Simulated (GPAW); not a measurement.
# Nb3Au (Pm-3n) in GPAW: reference runs

Aim: a first look at Nb3Au with PBE, on the cell as given.

Everything below comes from runs of GPAW 26.7.0. Logs are shortened: lines on timing, memory, paths and dates and some standing lists are left out, and cuts for length are marked. The log counts tension as positive stress, the text compression.

### Step 1. The crystal as given

It takes space group Pm-3n (No. 223, cubic). Conventional cell: a = 5.215 Å, b = 5.215 Å, c = 5.215 Å, α = 90.00°, β = 90.00°, γ = 90.00°. Au (site symmetry m-3) is surrounded by 12 Nb at 2.92 Å. Nb (site symmetry -4m2) has 2 Nb at 2.61 Å and 4 Au at 2.92 Å as nearest neighbours.

### Step 2. Single point, PBE

Input file run.py:

```python
from ase import Atoms
from ase.dft.bandgap import bandgap
from ase.io import write
from ase.units import Bohr, GPa
from gpaw import GPAW, PW
from gpaw.elf import elf_from_dft_calculation

atoms = Atoms(['Au', 'Au', 'Nb', 'Nb', 'Nb', 'Nb', 'Nb', 'Nb'],
              cell=[[5.215, 0.0, 0.0],
                    [0.0, 5.215, 0.0],
                    [0.0, 0.0, 5.215]],
              scaled_positions=[[0.5, 0.5, 0.5],
                                [0.0, 0.0, 0.0],
                                [0.0, 0.5, 0.25],
                                [0.0, 0.5, 0.75],
                                [0.5, 0.25, 0.0],
                                [0.75, 0.0, 0.5],
                                [0.5, 0.75, 0.0],
                                [0.25, 0.0, 0.5]],
              pbc=True)

calc = GPAW(mode=PW(600),
            xc='PBE',
            kpts={'size': (5, 5, 5), 'gamma': True},
            occupations={'name': 'fermi-dirac', 'width': 0.05},
            nbands=87,
            convergence={'density': 1e-05, 'energy': 1e-05},
            maxiter=150,
            txt='gpaw.txt')
atoms.calc = calc
energy = atoms.get_potential_energy()
forces = atoms.get_forces()
stress = atoms.get_stress()
calc.write('gs.gpw')
write('result.traj', atoms)
print(f'Energy: {energy:.6f} eV')
print('Forces (eV/A):')
print(forces.round(4))
print('Stress (GPa):', (stress / GPa).round(3))
print('Fermi level:', round(calc.get_fermi_level(), 4), 'eV')
print(f'Gap: {bandgap(calc)[0]:.4f} eV, direct: {bandgap(calc, direct=True)[0]:.4f} eV')

# fields on the real-space grid
write('density.cube', atoms, data=calc.get_pseudo_density() * Bohr**3)
write('potential.cube', atoms, data=calc.get_electrostatic_potential())
write('elf.cube', atoms, data=elf_from_dft_calculation(calc).data)
```

Potentials or basis: GPAW PAW data sets (gpaw-data 1.2.1), pw.

Launch:

```console
> OMP_NUM_THREADS=1 python run.py
```

gpaw.txt:

```text
__  _  _
 | _ |_)|_||  |
 |__||  | ||/\| - 26.7.0

Input parameters:
  mode=PW(ecut=600.0),
  convergence={'density': 1e-05, 'energy': 1e-05},
  kpts=MonkhorstPack(size=(5, 5, 5), gamma=True),
  maxiter=150,
  nbands=87,
  occupations=Occupations(name='fermi-dirac', width=0.05),
  xc=XC(name='PBE')

Diagonalizing LCAO Hamiltonian
Converting LCAO to pw mode
    .------------.
   /|            |
  / |            |
 *Nb|            |
 |  |            |
 |  |    Au      |
 |NbNb-----Nb----.
 | /      Nb    /
 |/     Nb     /
 Au-----------*

Atoms  # Å, Bohr magnetons
|   | symbol |        x |        y |        z |    initial magnetic moments |
|---|--------|----------|----------|----------|-----------------------------|
| 0 |     Au | 2.607500 | 2.607500 | 2.607500 | ( 0.0000,  0.0000,  0.0000) |
| 1 |     Au | 0.000000 | 0.000000 | 0.000000 | ( 0.0000,  0.0000,  0.0000) |
| 2 |     Nb | 0.000000 | 2.607500 | 1.303750 | ( 0.0000,  0.0000,  0.0000) |
| 3 |     Nb | 0.000000 | 2.607500 | 3.911250 | ( 0.0000,  0.0000,  0.0000) |
| 4 |     Nb | 2.607500 | 1.303750 | 0.000000 | ( 0.0000,  0.0000,  0.0000) |
| 5 |     Nb | 3.911250 | 0.000000 | 2.607500 | ( 0.0000,  0.0000,  0.0000) |
| 6 |     Nb | 2.607500 | 3.911250 | 0.000000 | ( 0.0000,  0.0000,  0.0000) |
| 7 |     Nb | 1.303750 | 0.000000 | 2.607500 | ( 0.0000,  0.0000,  0.0000) |

Unit cell  # Å
| periodic |        x |        y |        z |  lengths |    angles |
|----------|----------|----------|----------|----------|-----------|
|      yes | 5.215000 | 0.000000 | 0.000000 | 5.215000 | 90.000000 |
|      yes | 0.000000 | 5.215000 | 0.000000 | 5.215000 | 90.000000 |
|      yes | 0.000000 | 0.000000 | 5.215000 | 5.215000 | 90.000000 |

Number of symmetries: 24
Symmetry operations  # r_c * U_cc + t_c -> r_c
|    | kind |            matrix            |
|----|------|------------------------------|
|  0 |  E   |  1, 0, 0,  0, 1, 0,  0, 0, 1 |
|  1 |  σ   |  1, 0, 0,  0, 1, 0,  0, 0,-1 |
|  2 |  σ   |  1, 0, 0,  0,-1, 0,  0, 0, 1 |
|  3 |  C2  |  1, 0, 0,  0,-1, 0,  0, 0,-1 |
|  4 |  C3  |  0, 1, 0,  0, 0, 1,  1, 0, 0 |
|  5 |  S6  |  0, 1, 0,  0, 0, 1, -1, 0, 0 |
|  6 |  S6  |  0, 1, 0,  0, 0,-1,  1, 0, 0 |
|  7 |  C3  |  0, 1, 0,  0, 0,-1, -1, 0, 0 |
|  8 |  C3  |  0, 0, 1,  1, 0, 0,  0, 1, 0 |
|  9 |  S6  |  0, 0, 1,  1, 0, 0,  0,-1, 0 |
| 10 |  S6  |  0, 0, 1, -1, 0, 0,  0, 1, 0 |
| 11 |  C3  |  0, 0, 1, -1, 0, 0,  0,-1, 0 |
| 12 |  S6  |  0, 0,-1,  1, 0, 0,  0, 1, 0 |
| 13 |  C3  |  0, 0,-1,  1, 0, 0,  0,-1, 0 |
| 14 |  C3  |  0, 0,-1, -1, 0, 0,  0, 1, 0 |
| 15 |  S6  |  0, 0,-1, -1, 0, 0,  0,-1, 0 |
| 16 |  S6  |  0,-1, 0,  0, 0, 1,  1, 0, 0 |
| 17 |  C3  |  0,-1, 0,  0, 0, 1, -1, 0, 0 |
| 18 |  C3  |  0,-1, 0,  0, 0,-1,  1, 0, 0 |
| 19 |  S6  |  0,-1, 0,  0, 0,-1, -1, 0, 0 |
| 20 |  σ   | -1, 0, 0,  0, 1, 0,  0, 0, 1 |
| 21 |  C2  | -1, 0, 0,  0, 1, 0,  0, 0,-1 |
| 22 |  C2  | -1, 0, 0,  0,-1, 0,  0, 0, 1 |
| 23 |  i   | -1, 0, 0,  0,-1, 0,  0, 0,-1 |

BZ-sampling:
  Number of BZ points: 125
  Number of IBZ points: 11

  Monkhorst-Pack size: [5, 5, 5]
  Monkhorst-Pack shift: [0, 0, 0]

K-points  # in reciprocal-cell coordinates
|     |                                coordinates |     weight |
|-----|--------------------------------------------|------------|
|   0 | (  0.00000000,   0.00000000,   0.00000000) | 0.00800000 |
|   1 | (  0.20000000,   0.00000000,   0.00000000) | 0.04800000 |
|   2 | (  0.20000000,   0.20000000,   0.00000000) | 0.09600000 |
|   3 | (  0.20000000,   0.20000000,   0.20000000) | 0.06400000 |
|   4 | (  0.40000000,   0.00000000,   0.00000000) | 0.04800000 |
|   5 | (  0.40000000,   0.00000000,   0.20000000) | 0.09600000 |
|   6 | (  0.40000000,   0.20000000,   0.00000000) | 0.09600000 |
|   7 | (  0.40000000,   0.20000000,   0.20000000) | 0.19200000 |
|   8 | (  0.40000000,   0.40000000,   0.00000000) | 0.09600000 |
|   9 | (  0.40000000,   0.40000000,   0.20000000) | 0.19200000 |
| ... |                                            |            |
|  10 | (  0.40000000,   0.40000000,   0.40000000) | 0.06400000 |

Plane wave coefficients: 4752
Cutoff: 600.0 eV

Spin-components: 1 (collinear spins)
Bands:           87
Projectors:      48
Spin-degeneracy: 2
Datatype:        complex128

Parallelization:
  kpt:    1
  domain: 1
  band:   1

Density:
  Valence electrons: 100.0
  Components: 1
  Grid points: [30 30 30]
  Charge: 0.0  # |e|

Potential:
  Grid points: [30 30 30]

species:
  Au:
    name:    Gold
    Z:       79.0
    valence: 11
    core:    68
    charge:  0.0  # [|e|]
    compensation charges:
      type: gauss
      rc: 0.42  # [Å]
      lmax: 2
    cutoffs:
      filter: 2.33  # [Å]
      core: 2.81  # [Å]
    projectors
    | kind |    occ | energy [eV] | rcut [Å] |
    |------|--------|-------------|----------|
    |   6s |  1.000 |      -5.728 |    1.323 |
    |   6p |  0.000 |      -0.775 |    1.323 |
    |   5d | 10.000 |      -6.891 |    1.323 |
    |    s |        |      21.484 |    1.323 |
    |    p |        |      26.436 |    1.323 |
    |    d |        |      20.321 |    1.323 |

    Using partial waves for Au as LCAO basis

  Nb:
    name:    Niobium
    Z:       41.0
    valence: 13
    core:    28
    charge:  0.0  # [|e|]
    compensation charges:
      type: gauss
      rc: 0.40  # [Å]
      lmax: 2
    cutoffs:
      filter: 2.35  # [Å]
      core: 1.51  # [Å]
    projectors
    | kind |    occ | energy [eV] | rcut [Å] |
    |------|--------|-------------|----------|
    |   4s |  2.000 |     -58.361 |    1.323 |
    |   5s |  1.000 |      -3.980 |    1.323 |
    |   4p |  6.000 |     -34.526 |    1.323 |
    |   5p |  0.000 |      -1.111 |    1.323 |
    |   4d |  4.000 |      -3.041 |    1.244 |
    |    d |        |      24.171 |    1.244 |

    Using partial waves for Nb as LCAO basis

Reference energy: -1656633.428953  # eV

eigensolver:
  PPCG
  Converge bands: occupied
  niter=2

density mixing:
  MSR1-Mixer
  Pratt-step length: 0.05
  Maximum mixing coefficient: 0.75
  Old densities: 10
  SVD Regularization: 0.005
  Good broyden scale: 1.0
  Trust region scale: 1.0
  Backstep threshold: 4.0
  History deletion threshold: 6.0
  Fourier metric: weight=20.0, sigma=0.015

occupation numbers:
  Fermi-Dirac:
    width: 0.0500  # eV

poisson solver:
  ecut: 4800.0  # eV

xc functional:
  name: PBE with 2 nearest neighbor stencil

convergence criteria:
[... 6 lines left out ...]
|iter     | |      energy | eigst |  dens |
|---------|-|-------------|-------|-------|
|iter:   1| |  -76.014946 | +0.27 |       |
|iter:   2| |  -74.361628 | -1.68 | -0.94 |
|iter:   3| |  -69.671126 | -1.17 | -0.98 |
|iter:   4| |  -69.210226 | -1.89 | -1.47 |
|iter:   5| |  -69.194373 | -3.19 | -2.00 |
|iter:   6| |  -69.192979 | -3.67 | -2.32 |
|iter:   7| |  -69.193041 | -4.99 | -3.26 |
|iter:   8| |  -69.193043c| -5.92 | -3.89 |
|iter:   9| |  -69.193041c| -6.79 | -4.31 |
|iter:  10| |  -69.193042c| -7.69c| -4.90 |
|iter:  11| |  -69.193042c| -8.01c| -5.65c|

Converged in 11 steps
Energy contributions relative to reference atoms: (reference = -1656633.428953)

Energy contributions:
  Kinetic:         -44.363438
  Coulomb:          10.519052
  Zero:              0.221985
  External:          0.000000
  Xc:              -35.505000
  Entropy:          -0.131280
  Spinorbit:         0.000000
  ----------------------------
  Free energy:     -69.258682
  Extrapolated:    -69.193042

dipole moment: (-56.569424, -56.569424, -56.569424)  # |e|*Ang

Fermi level: 11.517
Eigenvalues  # (at kpt = [0.000, 0.000, 0.000])
| band index |      eig [eV] | occ [0-2] |
|------------|---------------|-----------|
|          0 |       -43.411 |     2.000 |
|        ... |               |           |
|         41 |         9.211 |     2.000 |
|         42 |         9.211 |     2.000 |
|         43 |         9.415 |     2.000 |
|         44 |         9.415 |     2.000 |
|         45 |         9.873 |     2.000 |
|         46 |        10.357 |     2.000 |
[... 8 lines left out ...]
|         55 |        13.812 |     0.000 |
|         56 |        13.812 |     0.000 |
|        ... |               |           |
|         86 |        25.194 |     0.000 |

No gap
No difference between direct/indirect transitions

Forces  # eV/Ang
|        x |        y |        z |
|----------|----------|----------|
| -0.00000 | -0.00000 | -0.00000 |  # Au   0
|  0.00000 | -0.00000 | -0.00000 |  # Au   1
|  0.00000 |  0.00000 |  0.00000 |  # Nb   2
|  0.00000 |  0.00000 | -0.00000 |  # Nb   3
|  0.00000 |  0.00000 |  0.00000 |  # Nb   4
| -0.00000 |  0.00000 |  0.00000 |  # Nb   5
|  0.00000 | -0.00000 |  0.00000 |  # Nb   6
|  0.00000 |  0.00000 |  0.00000 |  # Nb   7

Stress tensor  # eV/Ang^3
|         x |         y |         z |
|-----------|-----------|-----------|
| -0.014392 |  0.000000 |  0.000000 |
|  0.000000 | -0.014392 |  0.000000 |
|  0.000000 |  0.000000 | -0.014392 |

# Writing to gs.gpw (mode='')
```

It took 2 min on 1 thread of Arm Neoverse V1, shared host; peak memory 0.31 GiB.

What came out:

- Free energy: -69.2587 eV
- Pressure: 2.3 GPa
- Band gap on the k mesh: none (metal or under the smearing width)

Caveat: with these Cu and Au data sets, volumes or pressures lay over 1.5 % or 2 GPa off other programs in two to four cells of ten. Spin-orbit coupling is left out, which matters for the levels of Au.
